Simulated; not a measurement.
# ThCl$_{4}$: settings compared

input.yaml:

```yaml
crystal:
  lattice:
    - [-4.238302, 4.238302, 3.735157]
    - [4.238302, -4.238302, 3.735157]
    - [4.238302, 4.238302, -3.735157]
  atoms:
    - { symbol: Th, position: [0.125, 0.875, 0.25] }
    - { symbol: Th, position: [0.875, 0.125, 0.75] }
    - { symbol: Cl, position: [0.356, 0.795, 0.561] }
    - { symbol: Cl, position: [0.795, 0.734, 0.439] }
    - { symbol: Cl, position: [0.734, 0.795, 0.939] }
    - { symbol: Cl, position: [0.795, 0.356, 0.061] }
    - { symbol: Cl, position: [0.644, 0.205, 0.439] }
    - { symbol: Cl, position: [0.205, 0.644, 0.939] }
    - { symbol: Cl, position: [0.266, 0.205, 0.061] }
    - { symbol: Cl, position: [0.205, 0.266, 0.561] }
  symmetry: { tolerance: 0.0003 }
kpoints:
  mp_grid: { grid: [3, 3, 3], shift: [0, 0, 0] }
magnetization:
  spin_polarized: false
scf:
  occupations: { method: gaussian, width: 0.0953 }
hamiltonian:
  pseudopotentials: { kind: paw }
  xc: pbe
basis:
  ecutwfc: 420
output:
  forces: true
  stress: true
  eigenvalues: true
  write_density: true
  write_potential: true
  elf: true
  volumetric_format: npy
```

Launch command:

```bash
dft run input.yaml --threads 1 --pin off --max-ram 2560MiB --backend cpu --events-out ev --progress --plain --runs-dir out
```

Origin of the cell: a database entry, scaled a little.

Output of this run (shortened):

```
SCF iter   1: F=—  HF=-35124.912624 eV  Δρ=3.00e-3  dr2=6.05e-3
SCF iter   2: F=—  HF=-35124.918066 eV  Δρ=1.72e-3  dr2=2.04e-3
SCF iter   3: F=—  HF=-35124.924146 eV  Δρ=2.61e-4  dr2=2.94e-4
SCF iter   4: F=—  HF=-35124.924137 eV  Δρ=7.81e-5  dr2=1.24e-5
SCF iter   5: F=—  HF=-35124.924428 eV  Δρ=2.50e-5  dr2=1.12e-6
SCF iter   6: F=-35124.924431 eV  HF=-35124.924431 eV  Δρ=3.87e-6  dr2=4.65e-8
SCF 1 converged in 6 iterations: F = -35124.924431 eV  dr2 = 4.65e-8
SCF converged after 6 iterations
Free energy (F): -35124.924431 eV
Harris-Foulkes:  -35124.924431 eV  (|F-HF|=4.21e-8)
Internal energy: -35124.924431 eV  (E = F + TS)
E sigma→0 (E₀):  -35124.924431 eV
Fermi energy:    6.050534 eV
--- Per-component energies (eV) ---
  E_band       = -303.763000
  E_kinetic    = 1742.464061
  E_local      = -3094.088832  (includes V_loc(G=0)·N_el)
  E_nonlocal   = 544.611043
  E_hartree    = 951.771447
  E_xc         = -1636.275508
  E_vxc        = -1332.770153  (∫ρ·V_xc dr)
  E_paw        = -29370.983403  (= ΣΔE_a)
  E_vpaw       = -67.526532  (= ΣTr[D̂ρ^β])
  E_aug_tail   = 0.000721  (compensation charges beyond the density's cutoff)
  E_ewald      = -4262.423961
  E_smearing   = -0.000000  (= −TS)
  Σ components = -35124.924431   (vs F -35124.924431, Δ=0.00e0)
--- Forces (eV/Å), atoms counted from 1 ---
  atom   1  Th    -0.000000    -0.000000     0.000000
  atom   2  Th     0.000000     0.000000     0.000000
  atom   3  Cl     0.000000     0.078463     0.095797
  atom   4  Cl    -0.078463    -0.000000     0.095797
  atom   5  Cl    -0.000000    -0.078463     0.095797
  atom   6  Cl     0.078463    -0.000000     0.095797
  atom   7  Cl     0.000000    -0.078463    -0.095797
  atom   8  Cl    -0.078463    -0.000000    -0.095797
  atom   9  Cl     0.000000     0.078463    -0.095797
  atom  10  Cl     0.078463    -0.000000    -0.095797
  max |Σ_I F_I| component: 1.39e-17 eV/Å
--- Stress (GPa, compression-positive) ---
        2.004098       0.000000       0.000000
        0.000000       2.004098      -0.000000
        0.000000      -0.000000       1.096495
  P = ⅓ Tr σ = 1.7016 GPa (17.016 kbar)
```

The same input was run again with these changes:

1. `scf.mixing.preconditioner` default → local_kerker; `basis.ecutwfc` 420 → "800 eV"
2. `scf.algorithm` default → direct_min; `basis.xc_grid` default → 2; `kpoints.mp_grid.grid` [3, 3, 3] → [1, 1, 1]
3. `total_charge` default → 1; `scf.n_extra_bands` default → 4
4. `scf.max_iter` default → 5

```
 run                end  SCF iterations  P (GPa)  max force component (eV/Å)  moment (μB)  ΔE(σ→0) (meV/atom)
base          converged               6     1.70                       0.096            –                   0
   1          converged               6     1.69                       0.096            –               -0.47
   2          converged               8     4.48                       0.133            –              223.76
   3          converged               7        –                       0.216            –                   –
   4  SCF not converged               5        –                           –            –                   –
```

Energies are compared only where functional, datasets, charge and starting cell are the same.

Not properties of the system: run 2 (too coarse or loose: `kpoints.mp_grid.grid` = [1, 1, 1]).

Caveats of the base run: no spin-orbit coupling, though heavy elements are present.

Run 3: charged cell with a uniform background, whose pressure depends on convention; no moments, though an odd count or open d shells may carry them; the k mesh is coarse if the cell is a metal.

The base run ran for 7.5 s on 1 thread of Arm Neoverse V1, with other jobs on the host, peak memory 0.48 GiB, from the program's own first density.
